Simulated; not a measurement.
Something may be wrong with this calculation of CdAg.

Contents of input.yaml:

```yaml
crystal:
  lattice:
    - [3.33, 0.0, 0.0]
    - [0.0, 3.33, 0.0]
    - [0.0, 0.0, 3.33]
  atoms:
    - { symbol: Cd, position: [0.5, 0.5, 0.5] }
    - { symbol: Ag, position: [0.0, 0.0, 0.0] }
hamiltonian:
  xc: r2scan
  pseudopotentials: { kind: paw }
kpoints:
  mp_grid: { grid: [8, 8, 8] }
scf:
  occupations: { method: fermi_dirac, width: 0.05 }
  max_iter: 60
output:
  forces: true
  stress: true
  eigenvalues: true
relax:
  f_tol: 0.01
  max_steps: 40
  cell: { stress_tol: 0.05 }
accuracy: 2.5
```

Potentials or basis: built-in PAW.

Command:

```sh
$ dft run input.yaml --threads 2 --pin off --max-ram 5632MiB --backend cpu --events-out ev --progress --plain --runs-dir out
```

Output:

```text
Error: YAML parse error: error: line 25 column 1: unknown variant `2.5`, expected one of low, medium, high
  --> <input>:25:1
   |
23 |   max_steps: 40
24 |   cell: { stress_tol: 0.05 }
25 | accuracy: 2.5
   | ^ unknown variant `2.5`, expected one of low, medium, high
```

Task: What happened, and what is wrong with the input?

Result: The input was rejected before any iteration. The input holds a flaw that was put in on purpose: a value of the wrong type (accuracy = 2.5).

A sound run on the same cell differs in these lines of the main input:
```diff
@@ -16 +15,0 @@
-  max_iter: 60
@@ -25 +23,0 @@
-accuracy: 2.5
```
